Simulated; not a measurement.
## ZnH₂O₂: ¹⁷O NMR of the central transition

Cell: a Materials Project structure (computed, not necessarily an observed phase).

Space group P2_12_12_1 (No. 19); a = 5.4377, b = 5.9578, c = 6.3383 Å.

| site | Wyckoff | site symmetry | x | y | z |
| --- | --- | --- | --- | --- | --- |
| Zn | 4a | 1 | 0.8840 | 0.5490 | 0.2124 |
| H5 | 4a | 1 | 0.3346 | 0.4010 | 0.2797 |
| H9 | 4a | 1 | 0.8166 | 0.7755 | 0.8979 |
| O13 | 4a | 1 | 0.1831 | 0.3652 | 0.1990 |
| O17 | 4a | 1 | 0.8521 | 0.6145 | 0.8968 |

One atom of each set is listed.

The numbers come from a DFT calculation (r2SCAN, plane waves and PAW, scalar-relativistic, 500 eV cutoff, Γ-centred 4×4×4 k-points, Fermi–Dirac smearing 0.02 eV).

¹⁷O has I = 5/2 and Q = -25.58 mb (Pyykkö 2018); at 23.5 T its Larmor frequency is ν₀ = 135.7 MHz. Only the quadrupole interaction is simulated: positions count from each site's isotropic chemical shift, and J coupling is left out, as are shift anisotropy and dipolar coupling, which fast spinning averages.

**Question.** Give C_Q, η, the quadrupolar product P_Q = |C_Q|(1 + η²/3)^½, the second-order isotropic shift and the breadth of the pattern (fast magic-angle spinning) for each O site.

**Answer.** 

```json
{"site": "O13", "first shell": "1 H at 0.99 Å, 2 Zn at 1.96–2.00 Å", "C_Q (MHz)": "-6.15", "η": "0.86", "P_Q (MHz)": "6.87", "δ_QIS (ppm)": "-15.4", "breadth (kHz)": "4.69"}
{"site": "O17", "first shell": "1 H at 0.98 Å, 2 Zn at 1.99–2.05 Å; also 1 H at 1.86 Å, 1 Zn at 3.31 Å", "C_Q (MHz)": "-6.80", "η": "0.60", "P_Q (MHz)": "7.20", "δ_QIS (ppm)": "-16.9", "breadth (kHz)": "5.30"}
```

δ_QIS = −(ν_Q²/30ν₀²)[I(I+1) − 3/4](1 + η²/3) × 10⁶ ppm with ν_Q = 3|C_Q|/[2I(2I−1)]; it falls as 1/B₀² in ppm, and the breadth as 1/B₀ in kHz.

At O17 V_zz points along its shortest bond, to H (within 5°).

At this cell the principal stresses reach 6 GPa in size with r2SCAN, which can matter for small gradients. The largest force is 0.6 eV/Å, so the atoms aren't at the calculated equilibrium and relaxing them would move these values.

Time and hardware: the run behind this (20 atoms in its input) took 1.7 min of wall time on one thread of Arm Neoverse V1. The command was `dft run input.yaml --threads 1 --pin off --max-ram 2560MiB --backend cpu --events-out ev --progress --plain --runs-dir out`. The host was shared with other jobs. The program was a development build.
